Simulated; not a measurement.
Computed with DFT PBE, scalar-relativistic, plane waves, PAW. All cells share a 420 eV cutoff and Γ-centred k meshes spaced at most about 0.3 Å⁻¹ (2π included). No spin polarisation.

These are static total energies at zero pressure.

Question: Order these relaxed structures of CaHCl by energy, lowest first, with the energy over the lowest of them.
1.

```xyz
3
Lattice="3.8178 0.0000 0.0000 -1.9089 3.3063 0.0000 0.0000 0.0000 4.1458" Properties=species:S:1:pos:R:3 pbc="T T T"
Ca    0.0000    0.0000    0.0000
H     0.0000    2.2042    0.0000
Cl    1.9089    1.1021    2.0729
```

2.

```xyz
6
Lattice="3.7426 0.0000 0.0000 0.0000 3.7426 0.0000 0.0000 0.0000 7.7471" Properties=species:S:1:pos:R:3 pbc="T T T"
Ca    0.0000    1.8713    6.4118
Ca    1.8713    0.0000    1.3353
H     1.8713    1.8713    0.0000
H     0.0000    0.0000    0.0000
Cl    1.8713    0.0000    5.2438
Cl    0.0000    1.8713    2.5033
```

Answer: 2 (0 meV/atom), 1 (78 meV/atom). Forms: cell 2 P4/nmm; cell 1 P-6m2. Counting Cl or H atoms around Ca (for each partner element, those within 1.25 times its shortest distance or 1.15 times the sum of covalent radii, where it is the nearest in units of that sum or under 1.3): cell 2 has Ca 8; cell 1 has Ca 9. Origin: cell 1, invented; cell 2, reached from a cell as deposited in COD, among other starts.

No dispersion correction is applied, so the spacing and binding between layers, chains or molecules are poorly described (P4/nmm), and this can change margins and order among such cells. With hydrogen, zero-point motion can shift such differences by 10 meV/atom or more. Cells relaxed within their symmetry can be saddle points. Some structure types and database cells were kept out of the candidates from the start, so a known form may be missing.
